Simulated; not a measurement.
The calculation used an electronic-structure code, DFT PBE, scalar-relativistic, plane waves, PAW. Settings: cutoff 420 eV, Γ-centred meshes spaced at most about 0.3 Å⁻¹ (2π included), Gaussian smearing. No spin polarisation.

Temperature and zero-point effects are left out.

Compare these two cells of RbBr, each relaxed at this level.

A.

```
CELL_PARAMETERS angstrom
0.00000 3.50868 3.50868
3.50868 0.00000 3.50868
3.50868 3.50868 0.00000
ATOMIC_POSITIONS crystal
Rb 0.00000 0.00000 0.00000
Br 0.50000 0.50000 0.50000
```

B.

```
CELL_PARAMETERS angstrom
2.74872 1.58698 4.51250
-2.74872 1.58698 4.51250
0.00000 -3.17395 4.51250
ATOMIC_POSITIONS crystal
Rb 0.99979 0.99979 0.99979
Br 0.24897 0.24897 0.24897
```

Question: Which form is favoured at zero pressure, and by what margin per atom?

Answer: A is lower, by 93 meV/atom. A has the rock salt type, space group Fm-3m (No. 225), 43.2 Å³/atom and a gap of 4.19 eV on its mesh; B has space group R3m (No. 160), 59.1 Å³/atom and a gap of 4.05 eV. Counting Br atoms around Rb (those within 1.25 times the shortest such distance or 1.15 times the sum of covalent radii), A has Rb 6 and B has Rb 4. The denser one is the lower, and pressure would at first widen the difference. Origin: A, reached from a cell as deposited in COD, among other starts; B, invented.

Kohn–Sham gaps at this level usually fall short of measured ones. Cells relaxed within their symmetry can be saddle points.
